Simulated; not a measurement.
## TlF: a vibration from a frozen displacement

Theory: DFT r2SCAN, scalar-relativistic, plane waves, PAW. Cutoff 500 eV, Γ-centred 8×8×8 k-points, Gaussian smearing of 0.05 eV. Spin–orbit coupling is left out, which matters for the heavy elements here. No spin polarisation. Energies are free energies at this smearing, counted from the undisturbed cell; pressure is positive in compression.

Zero of the scan (as given, not relaxed at this level; it stands at 1.5 GPa, and it needn't be the usual structure):

```yaml
crystal:
  lattice:
    - [0.00000, 2.74750, 3.04000]
    - [2.59000, 0.00000, 3.04000]
    - [2.59000, 2.74750, 0.00000]
  atoms:
    - { symbol: Tl, position: [0.00000, 0.00000, 0.00000] }
    - { symbol: F, position: [0.50000, 0.50000, 0.50000] }
```

Every Tl atom is moved by x along the Cartesian unit vector (1.000, 0.000, 0.000); the cell and all other atoms stay fixed. The cell's volume is 43.27 Å³; the moved atoms weigh 204.380 u together and the others 18.998 u. Some rows repeat others by symmetry and weren't run.

| x (Å) | ΔE (meV/cell) | total force on the moved atoms along the move (eV/Å) | pressure (GPa) |
| --- | --- | --- | --- |
| -0.3000 | 82.82 | 0.7110 | 3.4726 |
| -0.2625 | 59.19 | 0.5547 | 2.9802 |
| -0.2250 | 40.86 | 0.4271 | 2.5728 |
| -0.1875 | 26.86 | 0.3229 | 2.2418 |
| -0.1500 | 16.41 | 0.2372 | 1.9800 |
| -0.1125 | 8.90 | 0.1658 | 1.7820 |
| -0.0750 | 3.85 | 0.1049 | 1.6435 |
| -0.0375 | 0.95 | 0.0507 | 1.5616 |
| 0.0000 | 0.00 | 0.0000 | 1.5345 |
| 0.0375 | 0.95 | -0.0507 | 1.5616 |
| 0.0750 | 3.85 | -0.1049 | 1.6435 |
| 0.1125 | 8.90 | -0.1658 | 1.7820 |
| 0.1500 | 16.41 | -0.2372 | 1.9800 |
| 0.1875 | 26.86 | -0.3229 | 2.2418 |
| 0.2250 | 40.86 | -0.4271 | 2.5728 |
| 0.2625 | 59.19 | -0.5547 | 2.9802 |
| 0.3000 | 82.82 | -0.7110 | 3.4726 |

**Question.** What frequency belongs to this motion?

**Answer.** The force constant is k = −dF/dx = 1.352 eV/Å², from the parabola through x = -0.0375, 0 and 0.0375. In every cell the moved atoms swing against the rest, so the mass is μ = m₁m₂/(m₁ + m₂) = 17.383 u, and ν̃ = 521.5 cm⁻¹ × √(|k|/μ) = 145 cm⁻¹, at this cell's pressure of 1.5 GPa. To first order in x, and within 1 %, the force on every atom lies along the move and, within each of the two groups, in proportion to the atom's mass, so this is itself a mode at the zone centre of this cell, taken without macroscopic field (the transverse frequency in a polar insulator).

**Question.** How far does the harmonic law reach?

**Answer.** At x = -0.300 Å, kx²/2 = 60.84 meV against the computed 82.82 meV (+36.1 %): the well stiffens in this direction at large amplitude.

**Question.** The pressure changes with x². What does that say about the frequency under compression?

**Answer.** With E = k(V)x²/2, k ∝ V^(−2γ) and x scaling with the cell as V^(1/3), P − P0 = −∂E/∂V = (2γ − 2/3) ΔE/V. At x = 0.0750 Å, V(P − P0) = 43.27 × 0.10903 / 160.2 eV = 29.44 meV and ΔE = 3.85 meV, so γ = 1/3 + V(P − P0)/(2ΔE) = 4.16. This is the Grüneisen parameter of the motion under uniform scaling of the cell: shrinking the cell evenly by 1 % in volume raises the frequency by about 4.16 %.

Cost: 9 of the runs behind this (r2SCAN single point; inputs of 2 atoms) needed 9.7 to 16 s of wall time each (median 13 s), on one thread of Arm Neoverse V1. Launch command: `dft run input.yaml --threads 1 --pin off --max-ram 2560MiB --backend cpu --events-out ev --progress --plain --runs-dir out`. The hosts were shared with other jobs. The program was a development build.
